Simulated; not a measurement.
## CrB, before and after

Recipe of this trial structure of CrB: random cell by space group and Wyckoff sites (R-3m, No. 166). Lengths were set from tabulated atomic sizes, so they are only a guess.

start.xyz

```xyz
2
Lattice="1.9546 1.1285 1.5041 -1.9546 1.1285 1.5041 0.0000 -2.2570 1.5041" Properties=species:S:1:pos:R:3 pbc="T T T"
Cr    0.0000    0.0000    0.0000
B     0.0000    0.0000    2.2562
```

These are results of DFT PBE, scalar-relativistic, plane waves, PAW, not measurements. Cutoff 420 eV, Gaussian smearing, Γ-centred meshes. Cell and atoms relax first on a coarse mesh and then on a finer one. In between, the cell is made exact in the group found at 0.06 Å. In metals the finer mesh still leaves noise of several meV/atom or more. The steps can't lower the symmetry of their start. Collinear spin, starting moments Cr 3.0 μB; they died out on the coarse mesh, so the last step has no spin.

end.xyz

```xyz
2
Lattice="2.5711 0.0000 0.0000 0.0000 2.5711 0.0000 0.0000 0.0000 2.5711" Properties=species:S:1:pos:R:3 pbc="T T T"
Cr    0.0000    0.0000    0.0000
B     1.2855    1.2855    1.2855
```

The symmetry goes from R-3m (No. 166) to Pm-3m (No. 221). The end has the caesium chloride type. The volume per atom shrinks by 14.6 %, from 10.0 to 8.5 Å³. The shortest distance goes from 2.26 Å (Cr–B) to 2.23 Å (Cr–B). The energy falls by about 0.17 eV/atom (the start's value is from the coarse mesh).

| Property | Result |
| --- | --- |
| Volume per atom | 8.50 Å³ |
| Density | 6.14 g/cm³ |
| Formation energy | +0.13 eV/atom |
| Gap on the 22×22×22 mesh of the 2-atom cell | 0 eV (a metal) |

Energies over the elements count from the elements' standard structures at the same level, with no fitted energy shifts. A positive value: parting into the elements would lower its energy.

The last run used Gaussian smearing of 0.10 eV. Trial moments died out on the coarse mesh, so the last step has no spin; another magnetic start might hold. A structure relaxed within its symmetry needn't be a true minimum. In all, the 3 runs took 93 s on 1 thread of Intel(R) Xeon(R) Processor @ 2.50GHz (Skylake/Cascade Lake) (shared host). Another cell of CrB relaxed alike, in Cmcm (a cell as deposited in COD), lies 0.66 eV/atom lower, so this cell isn't the stable form at this level.
